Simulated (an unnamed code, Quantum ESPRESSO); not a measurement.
Given: the input of a run of the unnamed code on FeI2.

File input.yaml:

```yaml
crystal:
  lattice:
    - [4.04, 0.0, 0.0]
    - [-2.02, 3.4987426313, 0.0]
    - [0.0, 0.0, 6.75]
  atoms:
    - { symbol: I, position: [0.6666666667, 0.3333333333, 0.75] }
    - { symbol: I, position: [0.3333333333, 0.6666666667, 0.25] }
    - { symbol: Fe, position: [0.0, 0.0, 0.0], spin: 3.0 }
kpoints:
  mp_grid: { grid: [8, 8, 4] }
scf:
  occupations: { method: fermi_dirac, width: 0.05 }
hamiltonian:
  xc: pbesol
  pseudopotentials: { kind: all_electron, lapw: { basis_error: 0.001 } }
magnetization:
  spin_polarized: true
output:
  forces: true
  stress: true
  eigenvalues: true
  populations: true
```

Potentials or basis: all-electron LAPW, scalar-relativistic.

The run is started by

```sh
$ dft run input.yaml --threads 4 --pin off --max-ram 12288MiB --backend cpu --events-out ev --progress --plain --runs-dir out
```

Question: What does the same run look like in Quantum ESPRESSO 7.5? Potentials or basis there: GBRV 1.5 PBEsol, cutoff 762 eV.

Answer: As run (cutoffs and basis follow the program's own potentials, and thresholds, step limits or extra output files can differ):

pw.in

```
&CONTROL
  calculation = 'scf'
  prefix = 'pwscf'
  outdir = './tmp'
  pseudo_dir = './pseudo'
  tprnfor = .true.
  tstress = .true.
  disk_io = 'low'
/
&SYSTEM
  ibrav = 0
  celldm(1) = 8
  nat = 3
  ntyp = 2
  ecutwfc = 56
  ecutrho = 448
  nbnd = 25
  occupations = 'smearing'
  smearing = 'fd'
  degauss = 0.00367493
  nspin = 2
  starting_magnetization(1) = 0
  starting_magnetization(2) = 0.1875
/
&ELECTRONS
  conv_thr = 6d-10
  electron_maxstep = 120
  mixing_beta = 0.3
/
ATOMIC_SPECIES
I    126.9045 i_pbesol_v1.uspp.F.UPF
Fe    55.8450 fe_pbesol_v1.5.uspp.F.UPF
CELL_PARAMETERS alat
  0.9543116929360   0.0000000000000   0.0000000000000
 -0.4771558464680   0.8264581692137   0.0000000000000
  0.0000000000000   0.0000000000000   1.5944564176530
ATOMIC_POSITIONS crystal
I      0.6666666667    0.3333333333    0.7500000000
I      0.3333333333    0.6666666667    0.2500000000
Fe     0.0000000000    0.0000000000    0.0000000000
K_POINTS automatic
8 8 4 0 0 0
```

The input pp_density.in:

```
&INPUTPP
  prefix = 'pwscf'
  outdir = './tmp'
  filplot = 'density.dat'
  plot_num = 0
/
&PLOT
  nfile = 1
  filepp(1) = 'density.dat'
  iflag = 3
  output_format = 6
  fileout = 'density.cube'
/
```

The input pp_potential.in:

```
&INPUTPP
  prefix = 'pwscf'
  outdir = './tmp'
  filplot = 'potential.dat'
  plot_num = 11
/
&PLOT
  nfile = 1
  filepp(1) = 'potential.dat'
  iflag = 3
  output_format = 6
  fileout = 'potential.cube'
/
```

The input pp_spin.in:

```
&INPUTPP
  prefix = 'pwscf'
  outdir = './tmp'
  filplot = 'spin.dat'
  plot_num = 6
/
&PLOT
  nfile = 1
  filepp(1) = 'spin.dat'
  iflag = 3
  output_format = 6
  fileout = 'spin.cube'
/
```

Potentials or basis: GBRV 1.5 PBEsol.

Command:

```bash
$ OMP_NUM_THREADS=1 mpirun -n 2 pw.x -nk 2 -in pw.in > pw.out
$ OMP_NUM_THREADS=1 mpirun -n 1 pp.x -in pp_density.in > pp_density.out
$ OMP_NUM_THREADS=1 mpirun -n 1 pp.x -in pp_potential.in > pp_potential.out
$ OMP_NUM_THREADS=1 mpirun -n 1 pp.x -in pp_spin.in > pp_spin.out
```

Both were run:

|  | unnamed code | Quantum ESPRESSO |
| --- | --- | --- |
| Pressure | -3.7 GPa | -3.7 GPa |
| Largest force | 0.759 eV/Å | 0.754 eV/Å |
| Net moment | 4.00 μB per cell | 4.00 μB per cell |
| Absolute moment | 4.02 μB per cell | 4.02 μB per cell |

Where the unnamed code's input types no cutoff or centring, it takes its own default and a Γ-centred mesh.

The magnetic state is the one that the start led to; the real crystal's order can differ.

Pressure is positive in compression.

Wall time with 3 atoms in the input: PBEsol single point in the unnamed code, 20 s on 4 threads of Arm Neoverse V1. Time covers all that its run computed. The hosts were shared, so times are rough. The unnamed code was a development build.
